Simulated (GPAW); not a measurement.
Here is a GPAW 26.7.0 calculation.

The input run.py:

```python
import numpy as np
from ase.dft.bandgap import bandgap
from ase.io import read, write
from gpaw import GPAW, PW
from gpaw.response.df import DielectricFunction

atoms = read('HfS2.cif')

calc = GPAW(mode=PW(500),
            xc='MGGA_X_SCAN+MGGA_C_SCAN',
            kpts={'size': (7, 7, 4), 'gamma': True},
            occupations={'name': 'fermi-dirac', 'width': 0.001},
            setups={'Hf': ':d,5.0'},
            nbands=24,
            convergence={'density': 1e-06},
            maxiter=150,
            txt='gpaw.txt')
atoms.calc = calc
energy = atoms.get_potential_energy()
calc.write('gs.gpw')
write('result.traj', atoms)
print(f'Energy: {energy:.6f} eV')
print('Fermi level:', round(calc.get_fermi_level(), 4), 'eV')
print(f'Gap: {bandgap(calc)[0]:.4f} eV, direct: {bandgap(calc, direct=True)[0]:.4f} eV')

dense = calc.fixed_density(kpts={'size': (12, 12, 6), 'gamma': True},
                           nbands=48, convergence={'bands': 42},
                           update_fermi_level=True, txt='dense.txt')
dense.write('dense.gpw', mode='all')

df = DielectricFunction('dense.gpw', frequencies=np.array([0.0]), hilbert=False, eta=0.001,
                        ecut=60, nbands=42, txt='df.txt')
for q_c in [[0.0833333333, 0.0833333333, 0.0], [0.1666666667, 0.1666666667, 0.0], [0.25, 0.25, 0.0], [0.3333333333, 0.3333333333, 0.0], [0.5, 0.5, 0.0], [0.75, 0.75, 0.0], [0.9166666667, 0.9166666667, 0.0], [0.0833333333, 0.0833333333, 0.1666666667], [0.1666666667, 0.1666666667, 0.3333333333], [0.25, 0.25, 0.5], [0.3333333333, 0.3333333333, 0.6666666667], [0.4166666667, 0.4166666667, 0.8333333333]]:
    e0, e = df.get_dielectric_function(xc='RPA', q_c=q_c, filename=None)
    q = np.linalg.norm(2 * np.pi * np.array(q_c) @ atoms.cell.reciprocal())
    print(q_c, f'|q| = {q:.4f} 1/A: eps {e0[0].real:.4f} without, {e[0].real:.4f} with local fields')
```

HfS2.cif

```cif
data_HfS2
_cell_length_a 3.63966418
_cell_length_b 3.63966418
_cell_length_c 6.05556247
_cell_angle_alpha 90.00000000
_cell_angle_beta 90.00000000
_cell_angle_gamma 120.00000000
_space_group_name_H-M_alt 'P-3m1'
_space_group_name_Hall '-P 3 2"'
_space_group_IT_number 164
loop_
_space_group_symop_operation_xyz
'x,y,z'
'-x,-y,-z'
'-y,x-y,z'
'y,-x+y,-z'
'-x+y,-x,z'
'x-y,x,-z'
'y,x,-z'
'-y,-x,z'
'x-y,-y,-z'
'-x+y,y,z'
'-x,-x+y,-z'
'x,x-y,z'
loop_
_atom_site_label
_atom_site_type_symbol
_atom_site_symmetry_multiplicity
_atom_site_Wyckoff_symbol
_atom_site_fract_x
_atom_site_fract_y
_atom_site_fract_z
_atom_site_occupancy
Hf1 Hf 1 a 0.0000000000 0.0000000000 0.0000000000 1
S1 S 2 d 0.3333333333 0.6666666667 0.2360479500 1
```

Potentials or basis: GPAW PAW data sets (gpaw-data 1.2.1), pw.

Launch:

```sh
$ OMP_NUM_THREADS=1 python run.py
```

**Question.** What does it give for the band gap on the k mesh?

**Answer.** 2.52 eV, indirect (least direct gap 3.30 eV).

Caveat: response on these states lacks terms of the Hamiltonian; spin-orbit coupling is left out, which moves the levels of the heavy elements.

The gap isn't set beside the measured one, since this odd mesh misses points on the zone boundary.

The GPAW run behind this (3 atoms in its input) took 11 min on one thread of Arm Neoverse V2. The host was shared with other jobs, which can slow a run.
